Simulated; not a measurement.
Wanted: the native input for a run.

```yaml
Task: single point
Functional: PBEsol
Potentials_or_basis: all-electron LAPW, scalar-relativistic
Cutoff: 291 eV (chosen from the basis error)
Basis_error_allowed: 0.001 eV/atom
k_mesh: 7 × 7 × 7
Occupations: fermi-dirac, width 0.05 eV
Spin: no spin polarisation
```

Cu3Pd:

```
Pd Cu
1.0
     3.69000    0.00000    0.00000
     0.00000    3.69000    0.00000
     0.00000    0.00000    3.69000
Pd Cu
1 3
Direct
  0.00000 0.00000 0.00000
  0.50000 0.50000 0.00000
  0.50000 0.00000 0.50000
  0.00000 0.50000 0.50000
```

One way to write it, as run:

input.yaml

```yaml
crystal:
  lattice:
    - [3.69, 0.0, 0.0]
    - [0.0, 3.69, 0.0]
    - [0.0, 0.0, 3.69]
  atoms:
    - { symbol: Pd, position: [0.0, 0.0, 0.0] }
    - { symbol: Cu, position: [0.5, 0.5, 0.0] }
    - { symbol: Cu, position: [0.5, 0.0, 0.5] }
    - { symbol: Cu, position: [0.0, 0.5, 0.5] }
kpoints:
  mp_grid: { grid: [7, 7, 7] }
scf:
  occupations: { method: fermi_dirac, width: 0.05 }
hamiltonian:
  xc: pbesol
  pseudopotentials: { kind: all_electron, lapw: { basis_error: 0.001 } }
output:
  forces: true
  stress: true
  eigenvalues: true
  populations: true
```

Potentials or basis: all-electron LAPW, scalar-relativistic.

Launch:

```sh
$ dft run input.yaml --threads 2 --pin off --max-ram 8192MiB --backend cpu --events-out ev --progress --plain --runs-dir out
```

Results of the run:

* Pressure: -4.7 GPa
* Band gap on the k mesh: none (metal or under the smearing width)

Wall time 13 s on 2 threads of Arm Neoverse V2, with other jobs on the host, peak memory 0.43 GiB.
